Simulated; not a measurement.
A plane-wave DFT run (scalar-relativistic PAW potentials unless the input names others): input and command.

```yaml
crystal:
  lattice:
    - [3.7651403858, 0.0, 0.0]
    - [-1.8825701929, 3.2607072229, 0.0]
    - [0.0, 0.0, 4.6561107074]
  atoms:
    - { symbol: Ca, position: [0.0, 0.0, 0.0] }
    - { symbol: Si, position: [0.3333333333, 0.6666666667, 0.4457869967] }
    - { symbol: Si, position: [0.6666666667, 0.3333333333, 0.5542130033] }
basis:
  ecutwfc: 420
kpoints:
  mp_grid: { grid: [15, 15, 10] }
hamiltonian:
  xc: pbe
  pseudopotentials: { kind: nc }
scf:
  occupations: { method: gaussian, width: 0.1 }
  max_iter: 75
output:
  forces: true
  eigenvalues: true
  stress: true
magnetization:
  spin_polarized: true
  spin_orbit: true
```

```bash
dft run input.yaml --threads 1 --pin off --max-ram 1331MiB --backend cpu --events-out ev --progress --plain --runs-dir out
```

Q: What will the program do with this input?

A: The program refuses it, because of spin-orbit coupling on scalar files and without noncollinear: true (magnetization: not typed → {"spin_polarized": true, "spin_orbit": true}; hamiltonian.pseudopotentials: not typed → {"kind": "nc"}). Without those keys it is accepted.

Abridged log:
```
Error: 2 input errors — fix all and re-run
  1. inconsistent input (magnetization.spin_orbit, magnetization.noncollinear): true requires noncollinear: true — spin–orbit coupling acts on 2-spinor wavefunctions; set both flags
  2. inconsistent input (magnetization.spin_orbit, hamiltonian.pseudopotentials.kind): true requires a fully-relativistic hamiltonian.pseudopotentials.kind (nc_fr or paw_fr), or kind: all_electron without datasets and paw, which then solves Dirac's equation on LAPW. paw_fr resolves this project's PAW files (source: dft) by j as it reads them
```